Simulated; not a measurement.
Crystal: In.

```
CELL_PARAMETERS angstrom
3.36384 0.00000 0.00000
-1.68192 2.91317 0.00000
0.00000 0.00000 10.79971
ATOMIC_POSITIONS crystal
In 0.66667 0.33333 0.75000
In 0.00000 0.00000 0.50000
In 0.33333 0.66667 0.25000
In 0.00000 0.00000 0.00000
```

This isn't the form of In at room conditions, which is tetragonal.

Base run:

```yaml
Program: an electronic-structure code
Functional: LDA
Potentials_or_basis: all-electron LAPW, scalar-relativistic
Cutoff: 156 eV
Density_cutoff: 623 eV
Basis_error_allowed: 0.002 eV/atom
k_mesh: 9 × 9 × 3
Occupations: fermi-dirac, width 0.05 eV
Spin: no spin polarisation
```

Its results: pressure -2.9 GPa.

Problem. The run is repeated on the same cell with these changes: functional from LDA to r2SCAN. What comes out?

Solution. Pressure -0.2 GPa.

Not every run made on this cell is shown here.

Time and hardware: of two timed runs behind this (inputs of 4 atoms), the shorter needed 18 s of wall time and the longer 21 s, on 2 threads of Arm Neoverse V1. The hosts were shared, so the times are rough. The program was a development build.
